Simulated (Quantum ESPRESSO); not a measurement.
SbPt:

```
Pt Sb
1.0
     4.12000    0.00000    0.00000
    -2.06000    3.56802    0.00000
     0.00000    0.00000    5.47000
Pt Sb
2 2
Direct
  0.00000 0.00000 0.50000
  0.00000 0.00000 0.00000
  0.66667 0.33333 0.75000
  0.33333 0.66667 0.25000
```

- Program: Quantum ESPRESSO 7.5
- Task: single point
- Functional: PBE
- Potentials or basis: SSSP 1.3 efficiency PBE
- Cutoff: 748 eV
- Density cutoff: 5987 eV
- k mesh: 8 × 8 × 5
- Occupations: fermi-dirac, width 0.05 eV
- Spin: no spin polarisation

On this cell: pressure 9.6 GPa; largest force under 0.003 eV/Å; band gap on the k mesh none (metal or under the smearing width).

The same run follows on a disturbed copy (atoms moved at random, drawn with an rms of 0.05 Å):

```xyz
4
Lattice="4.1200 0.0000 0.0000 -2.0600 3.5680 0.0000 0.0000 0.0000 5.4700" Properties=species:S:1:pos:R:3 pbc="T T T"
Pt   -0.0012    0.0146    2.7271
Pt   -0.0353   -0.0053   -0.0224
Sb    2.0347    1.1475    4.0898
Sb   -0.0157    2.3931    1.3359
```

**Question.** What does the disturbed cell give?

**Answer.** The energy (extrapolated to zero smearing) moves by +3.5 meV/atom; pressure 9.7 GPa; largest force 0.402 eV/Å; band gap on the k mesh none (metal or under the smearing width).

Forces in eV/Å, atoms in the order of the input:
```
Pt  -0.078 -0.155 -0.246
Pt   0.047 -0.100  0.176
Sb   0.071  0.393 -0.051
Sb  -0.040 -0.137  0.121
```

Stress tensor (GPa, compression positive):
```
10.63  0.20  0.03
 0.20  8.71 -0.04
 0.03 -0.04  9.84
```

Cost: of two timed runs behind this (PBE single point; inputs of 4 atoms), the shorter took 2.8 min of wall time and the longer 13 min, on 2 threads of Arm Neoverse V1. Launch command of the longer: `OMP_NUM_THREADS=2 pw.x -in pw.in > pw.out`. The hosts were shared with other jobs, which can slow a run.
